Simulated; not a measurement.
Relaxing an invented BiTe3 structure

All numbers below come from an electronic-structure code, DFT PBE, scalar-relativistic, plane waves, PAW. Cutoff 420 eV, Gaussian smearing, Γ-centred meshes. Cell and atoms relax first on a coarse mesh and then on a finer one. In between, the cell is made exact in the group found at 0.06 Å. In metals the finer mesh still leaves noise of several meV/atom or more. The steps can't lower the symmetry of their start. No spin polarisation.

The cell of BiTe3 is invented: random cell by space group and Wyckoff sites (P4mm, No. 99). Lengths were set from tabulated atomic sizes, so they are only a guess.

```cif
data_structure
_symmetry_space_group_name_H-M 'P 1'
_symmetry_Int_Tables_number 1
_cell_length_a 4.7411
_cell_length_b 4.7411
_cell_length_c 7.2564
_cell_angle_alpha 90.000
_cell_angle_beta 90.000
_cell_angle_gamma 90.000
_cell_volume 163.11
loop_
_atom_site_label
_atom_site_type_symbol
_atom_site_fract_x
_atom_site_fract_y
_atom_site_fract_z
_atom_site_occupancy
Bi1 Bi 0.00000 0.00000 0.38118 1
Te1 Te 0.00000 0.00000 0.12428 1
Te2 Te 0.50000 0.50000 0.18833 1
Te3 Te 0.00000 0.00000 0.65869 1
```

Energies over the elements count from the elements' standard structures at the same level, with no fitted energy shifts.

Question: Describe the relaxed structure.

Answer: The symmetry stays P4mm (No. 99). The volume per atom shrinks by 0.6 %, from 40.8 to 40.5 Å³. The shortest distance goes from 1.86 Å (Bi–Te) to 2.60 Å (Te–Te). The ratio c/a of the conventional cell changes by a factor of 1.78. The energy falls by about 5.3 eV/atom (the start's value is from the coarse mesh). The end is written in a standard setting, so origin, axes and order of atoms can differ from the start's. Conventional cell: a = 3.904 Å, c = 10.643 Å. Bi is surrounded by 4 Te at 3.09 Å and 1 Te at 3.57 Å; Te on its first site is surrounded by 1 Te at 2.60 Å; Te on its second site is surrounded by 4 Bi at 3.09 Å; Te on its third site is surrounded by 1 Te at 2.60 Å.

```
Bi Te
1.0
     3.90353    0.00000    0.00000
     0.00000    3.90353    0.00000
     0.00000    0.00000   10.64255
Bi Te
1 3
Cartesian
  0.0000 0.0000 4.1729
  0.0000 0.0000 10.3411
  1.9518 1.9518 2.7788
  0.0000 0.0000 7.7436
```

Question: How does it come out in energy, and is it a metal?

Answer: The formation energy is +0.18 eV/atom and the gap on the 12×12×6 mesh of the 4-atom cell is 0 eV (a metal).

The separate elements lie lower, so it is unstable against them.

The last run used Gaussian smearing of 0.10 eV. Weakly bound directions are ill-defined at this level, which has no dispersion term. Spin–orbit coupling, which can matter for Bi and Te, is left out. An odd number of electrons in the primitive cell allows no gap without spin; a larger cell or a magnetic state could open one. The cell is a metal run without spin; a magnetic state may lie lower. The reference form of Te is held partly by dispersion forces, which this level lacks. A structure relaxed within its symmetry needn't be a true minimum. In all, the 3 runs took 10 min on 1 thread of Intel(R) Xeon(R) Platinum 8488C (Sapphire Rapids) (shared host). Another cell of BiTe3 relaxed alike, in R3m (a Materials Project cell), lies 133 meV/atom lower, so this cell isn't the stable form at this level.
